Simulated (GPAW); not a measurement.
Input of a GPAW 26.7.0 run:

run.py

```python
from ase import Atoms
from ase.eos import EquationOfState
from ase.io import Trajectory
from ase.units import GPa
from gpaw import GPAW, PW

atoms = Atoms(['As', 'As', 'Ti', 'Ti'],
              cell=[[3.6801875022, 0.0, 0.0],
                    [-1.8400937511, 3.1871358676, 0.0],
                    [0.0, 0.0, 6.02366704]],
              scaled_positions=[[0.3333333333, 0.6666666667, 0.25],
                                [0.6666666667, 0.3333333333, 0.75],
                                [0.0, 0.0, 0.0],
                                [0.0, 0.0, 0.5]],
              pbc=True)

traj = Trajectory('eos.traj', 'w')
volumes, energies = [], []
for x in [0.94, 0.96, 0.98, 1.0, 1.02, 1.04, 1.06]:
    a = atoms.copy()
    a.set_cell(atoms.cell * x**(1 / 3), scale_atoms=True)
    calc = GPAW(mode=PW(600),
                xc='LDA',
                kpts={'size': (7, 7, 4), 'gamma': True},
                occupations={'name': 'fermi-dirac', 'width': 0.05},
                nbands=33,
                convergence={'density': 1e-05, 'energy': 1e-05},
                maxiter=150,
                txt=f'eos-{x:.2f}.txt')
    a.calc = calc
    energies.append(a.get_potential_energy(force_consistent=True))
    volumes.append(a.get_volume())
    p = -a.get_stress()[:3].mean() / GPa
    calc.write(f'eos-{x:.2f}.gpw')
    traj.write(a)
    print(f'{x:.2f} {volumes[-1]:10.4f} A^3 {energies[-1]:14.6f} eV {p:9.3f} GPa', flush=True)

v0, e0, B = EquationOfState(volumes, energies, eos='birchmurnaghan').fit()
print(f'V0 = {v0:.4f} A^3, E0 = {e0:.6f} eV, B0 = {B / GPa:.2f} GPa')
```

Potentials or basis: the program's PAW data sets (release 1.2.1) made for this functional, pw.

Launch:

```sh
$ OMP_NUM_THREADS=1 python run.py
```

Problem. What does it give for the equilibrium volume?

Solution. 16.78 Å³/atom.

Problem. Estimate the pressure derivative of the bulk modulus.

Solution. 4.4.

Energy against volume, from the lowest point:
| volume (Å³/atom) | energy (meV/atom) |
| --- | --- |
| 16.603 | 0.00 |
| 16.957 | 0.02 |
| 17.310 | 6.14 |
| 17.663 | 17.61 |
| 18.017 | 34.01 |
| 18.370 | 54.70 |
| 18.723 | 79.25 |

Caveat: the cell was scaled at fixed shape and fractional positions, which overstates the stiffness of a crystal with free parameters, most of all of layers and chains.

The LDA equation of state behind this (4 atoms in its input) took 3.5 min of wall time on one thread of Intel Xeon 6975P-C (Granite Rapids). The host was shared with other jobs, which can slow a run.
